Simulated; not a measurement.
**IrW: zone-centre modes**

Level of theory: DFT PBE, scalar-relativistic, plane waves, PAW. Settings: 420 eV plane-wave cutoff, Γ-centred 10×16×10 mesh, Fermi-Dirac smearing of 0.15 eV. No spin polarisation. Phonons by linear response, acoustic sum rule imposed.

The cell, relaxed at this level:
```
CELL_PARAMETERS angstrom
4.48277 0.00000 0.00000
0.00000 2.78313 0.00000
0.00000 0.00000 4.86039
ATOMIC_POSITIONS crystal
Ir 0.25000 0.50000 0.67632
Ir 0.75000 0.50000 0.32368
W 0.25000 0.00000 0.17232
W 0.75000 0.00000 0.82768
```

It was relaxed at this level from a cell as deposited in COD. In a metal, frequencies depend on the k mesh and the smearing, soft modes most. Spin–orbit coupling is left out, which matters for heavy elements.

Question: Is this structure stable against zone-centre distortions?

Answer: Yes, at Γ: no optical mode is imaginary. Strains and other wave vectors aren't tested by this run.

Question: List the optical modes at Γ (i marks imaginary ones).

Answer:
| frequency (THz) | degeneracy |
| --- | --- |
| 2.94 | 1 |
| 3.02 | 1 |
| 3.46 | 1 |
| 4.23 | 1 |
| 4.52 | 1 |
| 4.66 | 1 |
| 5.06 | 1 |
| 5.28 | 1 |
| 5.35 | 1 |

Timing: a run of the PBE phonon calculation behind this took 5.7 min of wall time on one thread of AMD EPYC 9R45 (Zen 5), with a peak memory of 1.8 GiB. The command was `dft run input.yaml --threads 1 --pin off --max-ram 2560MiB --backend cpu --events-out ev --progress --plain --runs-dir out`. The host was shared with other jobs. The program was a development build.
